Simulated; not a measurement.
**GaP (F-43m), an elastic constant from a strain scan**

All numbers below come from DFT PBE, scalar-relativistic, plane waves, PAW. Settings: plane waves to 420 eV, k-mesh 8×8×8 (Γ-centred), Gaussian smearing 0.05 eV. No spin polarisation. Energies are free energies at this smearing, counted from the undisturbed cell; pressure is positive in compression.

The undisturbed cell (relaxed at this level):

```
CELL_PARAMETERS angstrom
0.00000 2.75254 2.75254
2.75254 0.00000 2.75254
2.75254 2.75254 0.00000
ATOMIC_POSITIONS crystal
Ga 0.00000 0.00000 0.00000
P 0.75000 0.75000 0.75000
```

The cell is strained by ε times the Voigt pattern (0, 0, 0, 1, 0, 0) (xx, yy, zz, yz, xz, xy; engineering shear) with fractional coordinates fixed. The cell holds 2 atoms in V0 = 41.71 Å³. The stress column is τ = (1/V0) dE/dε, got from the stress tensor σ (compression positive) at each point as −det(1 + εP) σ : P(1 + εP)⁻¹, with P the pattern as a tensor.

| ε | ΔE (meV/atom) | τ (GPa) |
| --- | --- | --- |
| -0.0525 | 14.940 | -4.385 |
| -0.0450 | 10.968 | -3.753 |
| -0.0375 | 7.613 | -3.124 |
| -0.0300 | 4.869 | -2.496 |
| -0.0225 | 2.738 | -1.871 |
| -0.0150 | 1.216 | -1.246 |
| -0.0075 | 0.304 | -0.623 |
| 0.0000 | 0.000 | 0.000 |
| 0.0075 | 0.304 | 0.623 |
| 0.0150 | 1.216 | 1.246 |
| 0.0225 | 2.738 | 1.871 |
| 0.0300 | 4.869 | 2.496 |
| 0.0375 | 7.613 | 3.124 |
| 0.0450 | 10.968 | 3.753 |
| 0.0525 | 14.940 | 4.385 |
| 0.0600 | ? | ? |

**Question.** Which combination of elastic constants does this scan measure, and how large is it?

**Answer.** For small ε, τ = τ0 + Kε with K = pᵀCp, which for this pattern is C44 in the cubic axes. The parabola through τ at ε = -0.0075, 0 and 0.0075 has slope K = 83 GPa at zero. The energies per cell, E = NΔE, of the same two points give K = 2[E(ε₊)/ε₊ − E(ε₋)/ε₋]/[(ε₊ − ε₋)V0] = 83 GPa, in agreement. These are clamped-ion values.

**Question.** Predict the withheld row at ε = 0.0600 from the harmonic law, and compare.

**Answer.** ΔE = V0(τ0 ε + Kε²/2)/N = 19.465 meV/atom and τ = 4.98 GPa. The calculation gives 19.530 meV/atom and 5.02 GPa, a miss of 0.3 % of the harmonic energy, so the harmonic law still holds here.

Forces appear on the atoms along this scan, and letting them relax would lower the energy and soften the response.

Cost: 9 of the runs behind this (PBE single point; inputs of 2 atoms) needed 2.5 to 11 s of wall time each (median 7.8 s), on one thread of Intel Xeon Platinum 8259CL (Skylake/Cascade Lake). Launch command: `dft run input.yaml --threads 1 --pin off --max-ram 2560MiB --backend cpu --events-out ev --progress --plain --runs-dir out`. The hosts were shared with other jobs. The program was a development build.
